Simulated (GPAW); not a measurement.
FeSi2 (Linzhiite):

```xyz
3
Lattice="2.6840 0.0000 0.0000 0.0000 2.6840 0.0000 0.0000 0.0000 5.1280" Properties=species:S:1:pos:R:3 pbc="T T T"
Fe    0.0000    0.0000    0.0000
Si    1.3420    1.3420    3.7434
Si    1.3420    1.3420    1.3846
```

| Property | Result |
| --- | --- |
| Program | GPAW 26.7.0 |
| Task | relaxation of cell and atoms |
| Functional | SCAN |
| Potentials or basis | GPAW PAW data sets (gpaw-data 1.2.1) |
| Cutoff | 600 eV |
| Basis | pw |
| k mesh | 7 × 7 × 4 |
| Occupations | fermi-dirac, width 0.05 eV |
| Spin | collinear spin, ferromagnetic start |
| Starting moments | [3.0, 0.0, 0.0] μB |

At the start: pressure -1.5 GPa; volume 12.31 Å³/atom.

Question: How do energy, volume and symmetry change on relaxing?

Answer: Over 19 steps the energy falls by 2.2 meV/atom and the volume is 12.22 Å³/atom (-0.8 %); space group P4/mmm (No. 123, to 0.05 Å); moment 0.20 μB per cell.

Step by step:
| step | energy change (eV) | largest force (eV/Å) | pressure (GPa) | volume (Å³) |
| --- | --- | --- | --- | --- |
| 1 | 0.0000 | 0.2080 | -1.50 | 36.94 |
| 2 | -0.0019 | 0.1440 | -1.33 | 36.90 |
| 3 | -0.0043 | 0.0330 | -0.98 | 36.82 |
| 4 | -0.0057 | 0.0872 | -0.43 | 36.71 |
| 5 | -0.0057 | 0.1551 | 0.28 | 36.59 |
| 6 | -0.0058 | 0.1420 | 0.28 | 36.59 |
| 7 | -0.0060 | 0.1172 | 0.29 | 36.60 |
| 8 | -0.0063 | 0.0828 | 0.30 | 36.60 |
| 9 | -0.0065 | 0.0421 | 0.30 | 36.61 |
| 10 | -0.0065 | 0.0007 | 0.28 | 36.62 |
| 11 | -0.0066 | 0.0376 | 0.25 | 36.64 |
| 12 | -0.0066 | 0.0368 | 0.24 | 36.64 |
| 13 | -0.0066 | 0.0350 | 0.24 | 36.64 |
| 14 | -0.0066 | 0.0324 | 0.23 | 36.64 |
| 15 | -0.0066 | 0.0291 | 0.21 | 36.64 |
| 16 | -0.0066 | 0.0251 | 0.20 | 36.64 |
| 17 | -0.0066 | 0.0204 | 0.18 | 36.65 |
| 18 | -0.0066 | 0.0153 | 0.16 | 36.65 |
| 19 | -0.0066 | 0.0094 | 0.14 | 36.65 |

Final structure:
```
Fe Si
1.0
     2.68622    0.00000    0.00000
     0.00000    2.68622    0.00000
     0.00000    0.00000    5.07958
Fe Si
1 2
Direct
  0.00000 0.00000 0.00000
  0.50000 0.50000 0.72886
  0.50000 0.50000 0.27114
```

Caveat: each step starts from the last one's moments, so a moment once lost doesn't come back; the real-space grid changes only in steps as the cell moves; the PAW data sets were made with another functional, which shifts forces and pressure a little.

Cost: the SCAN cell relaxation behind this (3 atoms in its input) took 35 min on one thread of Arm Neoverse V2. The host was shared, so the time is rough.
